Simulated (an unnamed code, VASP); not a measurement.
# MgSi: VASP beside the unnamed code

```
Si Mg
1.0
     2.90839    0.00000    0.00000
     0.00000    2.90839    0.00000
     0.00000    0.00000    4.10343
Si Mg
1 1
Direct
  0.50647 0.48044 0.48810
  0.99561 0.00805 0.00308
```

Change from the starting cell: atoms moved at random, drawn with an rms of 0.05 Å.

Alike in both runs: task single point; functional PBE; k mesh 9 × 9 × 7; occupations fermi-dirac, width 0.05 eV; no spin polarisation.

```csv
,VASP,unnamed code
version,VASP 6.6.1,unnamed code
potentials or method,"VASP PAW PBE potentials, release 64 (Si, Mg)",unnamed-code PAW
plane-wave cutoff (eV),520,420
valence electrons in the cell,6,14
```

```csv
,VASP,unnamed code,unnamed code less VASP
gap on the k mesh at the Fermi level (eV),none,none,-
pressure (GPa),0.1,0.3,+0.15
largest component of the traceless stress (GPa),4.23,4.19,-0.037
rms of the force components (eV/Å),0.159,0.159,+0.0002
```

Atom by atom the forces differ by 0.000 eV/Å (rms over components). A gap of «none» marks a metal or a gap that the smearing closes. The functional is the same, so the differences come from potentials, cutoffs and numerics. The two sets of potentials don't hold the same shells in valence.

Run times:

- unnamed code: 3.1 s of wall time on 2 threads of an Intel Xeon 6975P-C (Granite Rapids), started by `dft run input.yaml --threads 2 --pin off --max-ram 5120MiB --backend cpu --events-out ev --progress --plain --runs-dir out`.

Each run was timed once on a shared host, so it is rough. A run may also have computed things that aren't shown. The unnamed code was a development build. These times show the scale of the cost.
